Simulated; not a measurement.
**Squeezing and stretching Mo₂N**

Reference cell: an entry of the Crystallography Open Database (COD), its atoms then relaxed with PBE in this cell.

```cif
data_Mo2N
_symmetry_space_group_name_H-M 'I4_1/amd:1'
_symmetry_Int_Tables_number 141
_cell_length_a 4.2000
_cell_length_b 4.2000
_cell_length_c 8.0000
_cell_angle_alpha 90.000
_cell_angle_beta 90.000
_cell_angle_gamma 90.000
loop_
_atom_site_label
_atom_site_type_symbol
_atom_site_symmetry_multiplicity
_atom_site_Wyckoff_symbol
_atom_site_fract_x
_atom_site_fract_y
_atom_site_fract_z
Mo Mo 8 e 0.0000 0.0000 0.2610
N N 4 a 0.0000 0.0000 0.0000
```

One atom of each set is listed; the run and its k-mesh use a cell of 6 atoms with edges of 4.98, 4.98, 4.98 Å.

Computed with an electronic-structure code: DFT, PBE, plane waves and PAW, scalar-relativistic, 420 eV cutoff, Γ-centred 16×16×16 k-points, Fermi–Dirac smearing 0.05 eV.

The cell is scaled uniformly, and the ions relax again at each size.

```
V/V₀  pressure (GPa)
0.94            33.6
0.96               ?
0.98            16.7
1.00             9.5
1.02             3.1
1.04            -2.7
1.06            -7.9
```

(1) Estimate the row at V/V₀ = 0.96, the equilibrium volume and the bulk modulus.

Answers

(1) pressure (GPa): 24.7. Worked: a parabola in ln(V/V₀) through the other 6 rows gives 24.7 GPa there. It crosses zero pressure at V/V₀ = 1.030, the equilibrium volume of this functional, where the bulk modulus is B = −dP/d ln V = 297 GPa. The shape of the cell is held, so in this non-cubic crystal both values are those of uniform scaling, and B is an upper bound to the hydrostatic one.

Cost: 7 timed runs behind this (inputs of 6 atoms) needed 65 s to 1.9 min of wall time each (median 93 s), on one thread of Intel Xeon 6975P-C (Granite Rapids). Launch command: `dft run input.yaml --threads 1 --pin off --max-ram 3072MiB --backend cpu --events-out ev --progress --plain --runs-dir out`. The hosts were shared, so the times are rough. The program was a development build.
